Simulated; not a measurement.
**TiGa: strain energy, fitted**

TiGa, P4/mmm, a = 2.817 Å, c = 3.969 Å. The structure is a Materials Project entry; whether it is the stable form wasn't checked. The program: PBE, PAW, 420 eV, Γ-centred 14×14×10 mesh on 2 atoms, Gaussian smearing 0.10 eV; no spin polarisation. Series: equal strain along all axes, cell held, atoms fixed by symmetry; x is the strain in per cent. y is the free energy over the unstrained cell, V0 = 15.750 Å³/atom.

| x (%) | y (meV/atom) |
| --- | --- |
| -3.0 | 51.86 |
| -2.0 | 22.38 |
| -1.0 | 5.49 |
| 0.0 | 0.00 |
| 1.0 | 4.82 |
| 2.0 | ? |
| 3.0 | 41.44 |

Question: Fit y = c2 x² + c3 x³ to the other rows, turn c2 into a modulus, and predict the missing energy.

Answer: Least squares on the rows shown. y = 5.1852 x² − 0.19365 x³. In eV per unit strain² c2 is 51.85; the stiffness is B for this strain (E = 9/2 B V0 ε², shape held): 2 × 51.85 × 160.2 / (9 × 15.750) = 117 GPa. The unstrained cell keeps some stress along the strain, worth a slope of -0.15 meV/atom per %, which the form leaves out. At x = 2.0 the fit asked for gives 19.19 meV/atom. The run gave 18.92 meV/atom, so the fit is 0.27 meV/atom too high, 0.52 % of the span of the series, against an rms of 0.10 meV/atom on the fitted rows. With a term in x⁴ added, a fit to the same known rows predicts 19.24 meV/atom, no real gain.

Timing: 7 of the runs behind this (PBE single point; inputs of 2 atoms) took 5.1 to 6.9 s of wall time each (median 6.4 s), on one thread (processor not recorded). Launch command: `dft run input.yaml --threads 1 --pin off --max-ram 1331MiB --backend cpu --events-out ev --progress --plain --runs-dir out`. The program was a development build.
